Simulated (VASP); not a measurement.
BiBrO under changes of volume

One of the cells (20.954 Å³/atom); the others are scaled copies at fixed shape and fractional positions:

```xyz
6
Lattice="3.9067 0.0000 0.0000 0.0000 3.9067 0.0000 0.0000 0.0000 8.2375" Properties=species:S:1:pos:R:3 pbc="T T T"
Bi    1.9533    0.0000    6.9815
Bi    0.0000    1.9533    1.2560
Br    1.9533    0.0000    2.7985
Br    0.0000    1.9533    5.4390
O     1.9533    1.9533    0.0000
O     0.0000    0.0000    0.0000
```

- Program: VASP 6.6.1
- Functional: PBEsol
- Potentials or basis: VASP PAW PBE potentials, release 64 (Bi_d, Br, O)
- Cutoff: 520 eV
- k mesh: 6 × 6 × 4
- Occupations: gaussian, width 0.02 eV
- Spin: no spin polarisation

```tsv
volume (Å³/atom)	energy over the lowest point (meV/atom)	pressure (GPa)	gap on the mesh (eV)	largest force (eV/Å)
20.115	?	?	?	?
20.534	2.77	1.9	2.17	0.249
20.954	0.00	0.0	2.16	0.009
21.373	1.88	-1.7	2.16	0.215
21.792	7.92	-3.2	2.15	0.422
```

Q: What does the run at 20.115 Å³/atom give?

A: Energy over the lowest point 10.74 meV/atom; pressure 4.0 GPa; gap on the mesh 2.17 eV; largest force 0.509 eV/Å.

Worked out: A Birch-Murnaghan fit of order 2 (a polynomial in V^(-2/3)) to the other rows has its minimum at 20.99 Å³/atom with B0 = V·E''(V) = 88 GPa at fixed shape and positions, which overstates the stiffness. It gives 10.64 meV/atom at 20.115 Å³/atom, against the run's 10.74, and -dE/dV = 4.1 GPa, against 4.0. A straight line through the other rows of the gap, of slope -0.303 eV per unit of ln V, extrapolates to 2.18 eV, against the run's 2.17.

Energies are extrapolated to zero smearing.

Caveats: the PAW data sets were made with another functional, which shifts forces and pressure a little; spin-orbit coupling is left out, which as a rule narrows the gap of such compounds by several tenths of an eV.

A mesh can miss the band edges.

Cost: 5 timed runs behind this (PBEsol equation of state; inputs of 6 atoms) took 48 to 55 s of wall time each (median 55 s), on 2 MPI ranks of Intel Xeon Platinum 8488C (Sapphire Rapids). Launch command: `mpirun -np 2 vasp_std > vasp.out`. The hosts were shared, so the times are rough.
